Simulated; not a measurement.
A plane-wave DFT run (scalar-relativistic PAW potentials unless the input names others): input and command.

```yaml
crystal:
  lattice:
    - [4.75089971, 0.0, 0.0]
    - [0.0, 4.75089971, 0.0]
    - [0.0, 0.0, 4.75089971]
  atoms:
    - { symbol: Ca, position: [0.5, 0.5, 0.0] }
    - { symbol: Ca, position: [0.5, 0.0, 0.5] }
    - { symbol: Ca, position: [0.0, 0.5, 0.5] }
    - { symbol: As, position: [0.0, 0.0, 0.0] }
    - { symbol: "N", position: [0.5, 0.5, 0.5] }
basis:
  ecutwfc: 420
kpoints:
  mp_grid: { grid: [6, 6, 6] }
hamiltonian:
  xc: pbesol
scf:
  occupations: { method: methfessel_paxton, width: 5.0 }
  max_iter: 75
output:
  forces: true
  eigenvalues: true
  stress: true
```

```bash
dft run input.yaml --threads 1 --pin off --max-ram 1228MiB --backend cpu --events-out ev --progress --plain --runs-dir out
```

Abridged log:
```
band count auto-derived: 69 (N_el = 50.0; filled up to band 25; 30 by the electrons, moments and atoms)
Pseudopotentials: kind: paw
Pseudopotential: Ca, paw, valence charge 10, recommended cutoff 420 eV (normal)
Pseudopotential: As, paw, valence charge 15, recommended cutoff 420 eV (normal)
Pseudopotential: N, paw, valence charge 5, recommended cutoff 420 eV (normal)
Functional definition: PBEsol
Crystal: 5 atoms, lattice volume = 107.233 Å³
Basis set: ecut = 420 eV, 2103 PW (Γ), exchange–correlation on 64×64×64 points (8 copies of the dense FFT grid, shifted against one another)
Bands: 69, of which v1, the nominal top of the filled ones, is band 25 counted from 1 (24 counted from 0)
Symmetry: 48 space group operations
Space group: Pm-3m (ITA 221), of the structure as read, at distance tolerance 4.8e-5 Å
k-points: 20 of 216
Initial density: superposition of atomic densities (neutral atoms: chi_scale 0, normalization atom), corrected by the library's trained network
Initial wavefunctions: pseudopotential atomic-orbital guess
Functional: x = pbesol(κ = 0.804, μ = 0.12345679), c = pbesol(β = 0.046)
SCF iter   1: F=—  HF=-10575.712693 eV  |F-HF|=—  |Δ(HF+E_count)|=         —  Δρ=3.71e-2  dr2=2.82e0  ethr=1.77e-3  ⟨swp⟩=10.1  Hψ=9642  notcnv=0
SCF iter   2: F=—  HF=-10575.372508 eV  |F-HF|=—  |Δ(HF+E_count)|=   3.40e-1  S|Δr|=    0.00e0  Δρ=1.85e-2  dr2=7.66e-1  ethr=1.77e-3  ⟨swp⟩=1.0  Hψ=1600  notcnv=0
SCF iter   3: F=—  HF=-10575.239538 eV  |F-HF|=—  |Δ(HF+E_count)|=   1.33e-1  S|Δr|=    0.00e0  Δρ=3.50e-3  dr2=2.62e-2  ethr=1.53e-3  ⟨swp⟩=1.0  Hψ=1380  notcnv=0
SCF iter   4: F=—  HF=-10575.235117 eV  |F-HF|=—  |Δ(HF+E_count)|=   4.42e-3  S|Δr|=    0.00e0  Δρ=1.07e-3  dr2=1.65e-3  ethr=5.23e-5  ⟨swp⟩=2.1  Hψ=1774  notcnv=0
SCF iter   5: F=—  HF=-10575.233933 eV  |F-HF|=—  |Δ(HF+E_count)|=   1.18e-3  S|Δr|=    0.00e0  Δρ=4.61e-4  dr2=3.04e-4  ethr=3.31e-6  ⟨swp⟩=2.0  Hψ=1837  notcnv=0
SCF iter   6: F=—  HF=-10575.233891 eV  |F-HF|=—  |Δ(HF+E_count)|=   4.16e-5  S|Δr|=    0.00e0  Δρ=1.64e-4  dr2=3.19e-5  ethr=6.09e-7  ⟨swp⟩=2.0  Hψ=1519  notcnv=0
SCF iter   7: F=—  HF=-10575.233987 eV  |F-HF|=—  |Δ(HF+E_count)|=   9.58e-5  S|Δr|=    0.00e0  Δρ=3.45e-5  dr2=2.08e-6  ethr=6.37e-8  ⟨swp⟩=1.9  Hψ=1724  notcnv=0
SCF iter   8: F=-10575.233987 eV  HF=-10575.233987 eV  |F-HF|=4.96e-8  |Δ(HF+E_count)|=   3.61e-8  S|Δr|=    0.00e0  Δρ=6.28e-6  dr2=7.80e-8  ethr=2.00e-10  ⟨swp⟩=5.5  Hψ=4943  notcnv=0
SCF 1 converged in 8 iterations: F = -10575.233987 eV  dr2 = 7.80e-8
SCF converged after 8 iterations
Stability not checked: this state was not tested for a lower state beside it, because cold or Methfessel-Paxton smearing, or corrected tetrahedra, fill the levels in a way that the test cannot read (fill_not_monotonic; see scf.lower_state_search)
Free energy (F): -10575.233987 eV
Harris-Foulkes:  -10575.233987 eV  (|F-HF|=4.96e-8)
Internal energy: -10576.292094 eV  (E = F + TS)
E sigma→0 (E₀):  -10575.498514 eV
Entropy (-TS):   1.058107 eV (211.621 meV/atom)
Fermi energy:    8.884105 eV
Step filling:    the computed levels leave a gap of 1.2810 eV = 0.3 smearing widths at the electron count; against every level under it full and every level over it empty, smearing changes F+E_penalty+E_count by +3496.726 meV and its σ→0 estimate by +3232.200 meV
--- Forces (eV/Å), atoms counted from 1 ---
  atom   1  Ca     0.00000000     0.00000000     0.00000000
  atom   2  Ca     0.00000000     0.00000000     0.00000000
  atom   3  Ca     0.00000000     0.00000000     0.00000000
  atom   4  As     0.00000000     0.00000000     0.00000000
  atom   5  N      0.00000000     0.00000000     0.00000000
--- Stress (GPa, compression-positive) ---
       -2.142744       0.000000       0.000000
        0.000000      -2.142744       0.000000
        0.000000       0.000000      -2.142744
  P = ⅓ Tr σ = -2.1427 GPa (-21.427 kbar)
```

**Question.** What is wrong with this input?

**Answer.** The fault is a smearing of electronvolts (scf.occupations: {"method": "gaussian", "width": 0.05} → {"method": "methfessel_paxton", "width": 5.0}, the first being the value of the sound run). Setting it back cures it. The run converged all the same, with an energy at zero smearing 593 meV/atom above the reference's, pressure -2.14 GPa, largest force 0.000 eV/Å, gap on the mesh 1.28 eV, so convergence alone doesn't show that an input is right. A reference run from the same start on usual settings converged with pressure -1.87 GPa, largest force 0.000 eV/Å, gap on the mesh 0.68 eV.

Of two timed runs behind this (inputs of 5 atoms), the shorter took 4.6 s of wall time and the longer 9 s, on one thread (processor not recorded). Among them: PBEsol single point, 4.6 s. The program was a development build.
